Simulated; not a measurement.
TaRu: single point with PBE

The system is TaRu.

```
CELL_PARAMETERS angstrom
3.18700 0.00000 0.00000
0.00000 3.18700 0.00000
0.00000 0.00000 3.18700
ATOMIC_POSITIONS crystal
Ta 0.50000 0.50000 0.50000
Ru 0.00000 0.00000 0.00000
```

```
Program             : unnamed code
Task                : single point
Functional          : PBE
Potentials or basis : built-in PAW
Cutoff              : 420 eV (not typed: the program's choice for these potentials)
k mesh              : 8 × 8 × 8
Occupations         : gaussian, width 0.025 eV
Spin                : no spin polarisation
```

```
Pressure               : -2.9 GPa
Band gap on the k mesh : none (metal or under the smearing width)
```

Levels at points of the mesh, in eV from the Fermi level:
```
              k point  band 11  band 12  band 13  band 14  band 15  band 16  band 17  band 18  band 19
   (0.00, 0.00, 0.00)    -5.80    -2.34    -2.34    -2.34     0.98     0.98     3.98     3.98     3.98
  (0.00, 0.00, -0.50)    -3.78    -2.34    -2.34    -2.32    -1.37    -0.03    -0.03     0.79     2.26
 (0.00, -0.50, -0.50)    -4.01    -4.01    -0.35     0.09     0.50     0.50     1.58     4.01     4.24
(-0.50, -0.50, -0.50)    -3.72    -2.92    -2.92    -2.92    -0.27    -0.27     4.19     4.19     6.95
```

Wall time 0.86 s on 2 threads of Arm Neoverse V1, with other jobs on the host, peak memory 0.29 GiB.

The run has no spin-orbit coupling, so splittings on Ta are missing.
